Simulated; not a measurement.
Something may be wrong with this calculation of HfGeTe.

File input.yaml:

```yaml
crystal:
  lattice:
    - [3.87, 0.0, 0.0]
    - [0.0, 3.87, 0.0]
    - [0.0, 0.0, 8.5]
  atoms:
    - { symbol: Hf, position: [0.5, 0.0, 0.759] }
    - { symbol: Hf, position: [0.0, 0.5, 0.241] }
    - { symbol: Te, position: [0.5, 0.0, 0.38] }
    - { symbol: Te, position: [0.0, 0.5, 0.62] }
    - { symbol: Ge, position: [0.5, 0.5, 0.0] }
    - { symbol: Ge, position: [0.0, 0.0, 0.0] }
hamiltonian:
  xc: pbe
  pseudopotentials: { kind: paw }
kpoints:
  mp_grid: { grid: [7, 7, 3] }
scf:
  occupations: { method: fermi_dirac, width: 0.05 }
  max_iter: 60
output:
  forces: true
  stress: true
  eigenvalues: true
relax:
  f_tol: 1.0e-09
  max_steps: 30
  cell: { stress_tol: 0.05 }
```

Potentials or basis: built-in PAW.

Run with:

```sh
$ dft run input.yaml --threads 2 --pin off --max-ram 5632MiB --backend cpu --events-out ev --progress --plain --runs-dir out
```

Output:

```text
Warning: RAYON_NUM_THREADS=2 ignored (pool sized by the plan → 2); use --threads N
The last accepted step is kept in <dir> (removed where the run ends without a failure and the disk answers)
Engine: dft, aarch64-unknown-linux-gnu
Pseudopotentials: kind: paw
Pseudopotential: Hf, paw, valence charge 26, recommended cutoff 420 eV (normal), Hf.paw
Pseudopotential: Te, paw, valence charge 16, recommended cutoff 420 eV (normal), Te.paw
Pseudopotential: Ge, paw, valence charge 14, recommended cutoff 420 eV (normal), Ge.paw
Functional definition: PBE
  parameter kappa = 0.804
  parameter beta = 0.06672455060314922
[... 339 lines left out ...]
SCF 24 converged in 6 iterations: F = -53996.554265 eV  dr2 = 1.61e-12
relax step  24: F+E_penalty+E_count = -53996.55426542 eV  Δ(F+E_penalty+E_count) = -2.910e-11 eV  max|allowed force component| = 3.506e-8 eV/Å  Δτ_max = 0.0000 Å  P = +0.000 GPa  Ω = 129.934 Å³  energy of the carried Pulay correction = -6.074e-4 eV  (6 SCF iters, rejected (line search))
iter 1 solved again at ethr=1.00e-12 eV; its pass at ethr=3.10e-3 eV (dr2=4.57e-11 eV) is discarded
SCF iter   1: F=—  HF=-53996.554223 eV  |F-HF|=—  |Δ(HF+E_count)|=         —  Δρ=3.32e-7  dr2=4.89e-11  ethr=1.00e-12  ⟨swp⟩=2.4  Hψ=5160  notcnv=0
iter 2 did not close the SCF: its close was put off for the readings that it lacked (scf_convergence_deferred on its scf_iter line)
SCF iter   2: F=-53996.554265 eV  HF=-53996.554265 eV  |F-HF|=7.28e-12  |Δ(HF+E_count)|=   4.23e-5  Δρ=2.19e-7  dr2=2.28e-11  ethr=1.00e-12  ⟨swp⟩=2.0  Hψ=2492  notcnv=0
iter 3 did not close the SCF: its close was put off for the readings that it lacked (scf_convergence_deferred on its scf_iter line)
SCF iter   3: F=-53996.554265 eV  HF=-53996.554265 eV  |F-HF|=7.28e-12  |Δ(HF+E_count)|=  7.28e-12  Δρ=1.58e-7  dr2=1.16e-11  ethr=1.00e-12  ⟨swp⟩=1.0  Hψ=1360  notcnv=0
iter 4 did not close the SCF: its close was put off for the readings that it lacked (scf_convergence_deferred on its scf_iter line)
SCF iter   4: F=-53996.554265 eV  HF=-53996.554265 eV  |F-HF|=7.28e-12  |Δ(HF+E_count)|=  7.28e-12  Δρ=1.23e-7  dr2=6.69e-12  ethr=1.00e-12  ⟨swp⟩=1.0  Hψ=1360  notcnv=0
iter 5 did not close the SCF: its close was put off for the readings that it lacked (scf_convergence_deferred on its scf_iter line)
SCF iter   5: F=-53996.554265 eV  HF=-53996.554265 eV  |F-HF|=7.28e-12  |Δ(HF+E_count)|=  7.28e-12  Δρ=9.74e-8  dr2=4.08e-12  ethr=1.00e-12  ⟨swp⟩=1.0  Hψ=1360  notcnv=0
```

Question: What happened, and what is wrong with the input?

Answer: The calculation hadn't finished when its time ran out. The input holds a flaw that was put in on purpose: a force tolerance that can't be met (relax.f_tol = 1e-09).

The PBE cell relaxation behind this (6 atoms in its input) was stopped at its time limit after 2.4 min of wall time on 2 threads of Arm Neoverse V1, with a peak memory of 0.52 GiB. The host was shared, so the time is rough. The program was a development build.
